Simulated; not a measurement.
ScF3 (from a published structure), relaxed with r2SCAN: 5 runs, each a construction of maximally localised Wannier functions. The symmetry is Pm-3m (No. 221, cubic); a = 4.030 Å in the conventional setting, 16.36 Å³ an atom. Sc is surrounded by 6 F at 2.01 Å; F is surrounded by 2 Sc at 2.01 Å. Spin-unpolarised calculation; the starting structure is a published one, and the numbers are computed.

```yaml
crystal:
  lattice:
    - [4.02976, 0.00000, 0.00000]
    - [0.00000, 4.02976, 0.00000]
    - [0.00000, 0.00000, 4.02976]
  atoms:
    - { symbol: Sc, position: [0.00000, 0.00000, 0.00000] }
    - { symbol: F, position: [0.50000, 0.00000, 0.00000] }
    - { symbol: F, position: [0.00000, 0.50000, 0.00000] }
    - { symbol: F, position: [0.00000, 0.00000, 0.50000] }
```

Windows count from the top of the filled bands; a dash means that no such window was set (without an outer window there is no disentanglement).

| functional | SCF mesh | trial orbitals | functions | mesh | window (eV) | frozen (eV) | Ω total (Å²) | Ω invariant (Å²) | largest spread (Å²) | least projectability | interpolation miss of the model's filled bands (eV, to the nearest computed level) |
| --- | --- | --- | --- | --- | --- | --- | --- | --- | --- | --- | --- |
| PBE | 6×6×6 | F s, F p | 12 | 4×4×4 | – | – | 6.82 | 5.87 | 0.57 | 0.89 | 0.005 |
| PBE | 6×6×6 | F p | 9 | 4×4×4 | – | – | 5.93 | 5.92 | 0.76 | 0.89 | 0.005 |
| r2SCAN | 6×6×6 | F s, F p | 12 | 4×4×4 | – | – | 6.80 | 5.86 | 0.57 | 0.90 | 0.004 |
| HSE06 | 4×4×4 | F s, F p | 12 | 4×4×4 | – | – | 6.67 | 5.73 | 0.56 | 0.91 | – |

Problem. Estimate from these rows what the further settings give.

| functional | SCF mesh | trial orbitals | functions | mesh | window (eV) | frozen (eV) |
| --- | --- | --- | --- | --- | --- | --- |
| PBE | 6×6×6 | F s, F p | 12 | 6×6×6 | – | – |

Solution.

| functional | SCF mesh | trial orbitals | functions | mesh | window (eV) | frozen (eV) | Ω total (Å²) | Ω invariant (Å²) | largest spread (Å²) | least projectability | interpolation miss of the model's filled bands (eV, to the nearest computed level) |
| --- | --- | --- | --- | --- | --- | --- | --- | --- | --- | --- | --- |
| PBE | 6×6×6 | F s, F p | 12 | 6×6×6 | – | – | 6.97 | 6.01 | 0.59 | 0.89 | 0.001 |

A dash in the last column means that the miss wasn't evaluated.

For F s, F p with PBE the spread goes 6.82 Å² (4×4×4), 6.97 Å² (6×6×6): finite differences on a coarse mesh understate it.

Timing: 5 timed runs behind this (inputs of 4 atoms) took 1.2 to 32 s of wall time each (median 2.1 s), on 4 threads of Arm Neoverse V2. Launch command: `dft run input.yaml --threads 4 --pin off --max-ram 3686MiB --backend cpu --events-out ev --progress --plain --runs-dir out`. The hosts were shared, so the times are rough. The program was a development build.
